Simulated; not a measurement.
Input file:

```yaml
crystal:
  lattice:
    - [0.0, 3.820788, 3.820788]
    - [3.820788, 0.0, 3.820788]
    - [3.820788, 3.820788, 0.0]
  atoms:
    - { symbol: "Y", position: [0.0, 0.0, 0.0] }
    - { symbol: Sn, position: [0.4919715514, 0.5085152592, 0.5006582412] }
    - { symbol: Sn, position: [0.25, 0.25, 0.25] }
    - { symbol: Sn, position: [0.75, 0.75, 0.75] }
basis:
  ecutwfc: 420
kpoints:
  mp_grid: { grid: [8, 8, 8] }
hamiltonian:
  xc: pbe
scf:
  occupations: { method: gaussian, width: 0.1 }
output:
  forces: true
  stress: true
  eigenvalues: true
```

Launched with
```bash
dft run input.yaml --threads 1 --pin off --max-ram 1331MiB --backend cpu --events-out ev --progress --plain --runs-dir out
```

Computed with an electronic-structure code, DFT PBE, scalar-relativistic, plane waves, PAW.

Abridged output:

```
Pseudopotentials: kind: paw
Pseudopotential: Y, paw, valence charge 11, recommended cutoff 420 eV (normal)
Pseudopotential: Sn, paw, valence charge 14, recommended cutoff 420 eV (normal)
Functional definition: PBE
Crystal: 4 atoms, lattice volume = 111.555 Å³
Basis set: ecut = 420 eV, 2133 PW (Γ), exchange–correlation on 80×80×80 points (8 copies of the dense FFT grid, shifted against one another)
Bands: 32, of which v1, the nominal top of the filled ones, is band 27 counted from 1 (26 counted from 0)
Symmetry: 1 space group operations
Space group: P1 (ITA 1), of the structure as read, at distance tolerance 4.8e-5 Å
k-points: 260 of 512 (time reversal used)
Initial density: superposition of atomic densities (neutral atoms: chi_scale 0, normalization atom), corrected by the library's trained network
Initial wavefunctions: pseudopotential atomic-orbital guess
Functional: x = pbe(κ = 0.804, μ = 0.21951497), c = pbe(β = 0.06672455)
SCF iter   1: F=—  HF=-21922.041322 eV  |F-HF|=—  |Δ(HF+E_count)|=         —  Δρ=3.01e-3  dr2=3.05e-2  ethr=1.77e-3  ⟨swp⟩=6.5  Hψ=34598  notcnv=0
SCF iter   2: F=—  HF=-21922.037123 eV  |F-HF|=—  |Δ(HF+E_count)|=   4.20e-3  Δρ=1.73e-3  dr2=9.22e-3  ethr=5.75e-5  ⟨swp⟩=1.4  Hψ=10709  notcnv=0
SCF iter   3: F=—  HF=-21922.035247 eV  |F-HF|=—  |Δ(HF+E_count)|=   1.88e-3  Δρ=2.77e-4  dr2=1.37e-4  ethr=1.74e-5  ⟨swp⟩=2.0  Hψ=9521  notcnv=0
SCF iter   4: F=—  HF=-21922.035237 eV  |F-HF|=—  |Δ(HF+E_count)|=   9.75e-6  Δρ=7.67e-5  dr2=6.01e-6  ethr=2.58e-7  ⟨swp⟩=2.0  Hψ=14032  notcnv=0
SCF iter   5: F=—  HF=-21922.035237 eV  |F-HF|=—  |Δ(HF+E_count)|=   5.72e-7  Δρ=2.22e-5  dr2=4.80e-7  ethr=1.13e-8  ⟨swp⟩=2.0  Hψ=15086  notcnv=0
SCF iter   6: F=-21922.035237 eV  HF=-21922.035237 eV  |F-HF|=4.41e-9  |Δ(HF+E_count)|=   1.93e-7  Δρ=4.06e-6  dr2=2.52e-8  ethr=1.89e-10  ⟨swp⟩=9.4  Hψ=34627  notcnv=0
SCF 1 converged in 6 iterations: F = -21922.035237 eV  dr2 = 2.52e-8
SCF converged after 6 iterations
Free energy (F): -21922.035237 eV
Harris-Foulkes:  -21922.035237 eV  (|F-HF|=4.41e-9)
Internal energy: -21922.020622 eV  (E = F + TS)
E sigma→0 (E₀):  -21922.027930 eV
Entropy (-TS):   -0.014615 eV (-3.654 meV/atom)
Fermi energy:    10.862799 eV
--- Per-component energies (eV) ---
  E_band       = -351.113694
  E_kinetic    = 863.292738
  E_local      = -3126.399039  (includes V_loc(G=0)·N_el)
  E_nonlocal   = -47.955337
  E_hartree    = 1781.083756
  E_xc         = -1321.862429
  E_vxc        = -488.047705  (∫ρ·V_xc dr)
  E_paw        = -15231.207615  (= ΣΔE_a)
  E_vpaw       = -1114.176867  (= ΣTr[D̂ρ^β])
  E_aug_tail   = 0.000002  (compensation charges beyond the density's cutoff)
  E_ewald      = -4838.972698
  E_smearing   = -0.014615  (= −TS)
--- Forces (eV/Å), atoms counted from 1 ---
  atom   1  Y      0.00237944    -0.00186896     0.00011843
  atom   2  Sn    -0.06068340     0.04876471    -0.00322219
  atom   3  Sn     0.02935574    -0.02369916     0.00529767
  atom   4  Sn     0.02895672    -0.02320328    -0.00219342
--- Stress (GPa, compression-positive) ---
        0.207431       0.000172      -0.000009
        0.000172       0.206964       0.000007
       -0.000009       0.000007       0.206131
  P = ⅓ Tr σ = 0.2068 GPa (2.068 kbar)
--- Band table (eV; the first three rows and the last of 260) ---
  k-point 0: bands = ["-32.5663", "-12.5629", "-12.5629", "-12.5628", "-10.5858", "-10.5852", "-10.5851", "-10.5771", "-10.5769", "-10.3814", "-10.3809", "-10.3804", "-10.3799", "-10.3796", "-10.3491", "-10.3490", "-10.3487", "-10.3251", "-10.3251", "0.6125", "5.7048", "7.1650", "8.3908", "8.3914", "8.3962", "9.8635", "9.8697", "9.8708", "11.5450", "11.5459", "12.8455", "12.8461"]
  k-point 1: bands = ["-32.5663", "-12.5629", "-12.5629", "-12.5627", "-10.5870", "-10.5864", "-10.5845", "-10.5752", "-10.5750", "-10.3846", "-10.3831", "-10.3825", "-10.3772", "-10.3772", "-10.3487", "-10.3482", "-10.3479", "-10.3272", "-10.3272", "0.7379", "5.3706", "6.7400", "8.3475", "8.3482", "8.6164", "9.7637", "9.7646", "10.8358", "11.8776", "11.8790", "12.0793", "12.7559"]
  k-point 2: bands = ["-32.5662", "-12.5628", "-12.5627", "-12.5626", "-10.5899", "-10.5892", "-10.5839", "-10.5706", "-10.5704", "-10.3845", "-10.3835", "-10.3817", "-10.3744", "-10.3744", "-10.3568", "-10.3465", "-10.3462", "-10.3332", "-10.3331", "1.1060", "4.5534", "6.1459", "8.1986", "8.2005", "9.3259", "9.7493", "9.7499", "11.1874", "12.0811", "12.0833", "12.5741", "13.0012"]
  k-point 259: bands = ["-32.5661", "-12.5626", "-12.5626", "-12.5625", "-10.5940", "-10.5934", "-10.5806", "-10.5643", "-10.5642", "-10.3841", "-10.3838", "-10.3827", "-10.3683", "-10.3608", "-10.3608", "-10.3550", "-10.3549", "-10.3402", "-10.3398", "2.2063", "2.9048", "5.7822", "7.9535", "7.9551", "9.1858", "10.1033", "10.1044", "11.4412", "11.4417", "12.9235", "13.7874", "14.2921"]
```

Self-consistency was reached.

Time and hardware: the PBE single point behind this (4 atoms in its input) took 2.1 min (wall time) on one thread (processor not recorded). The program was a development build.
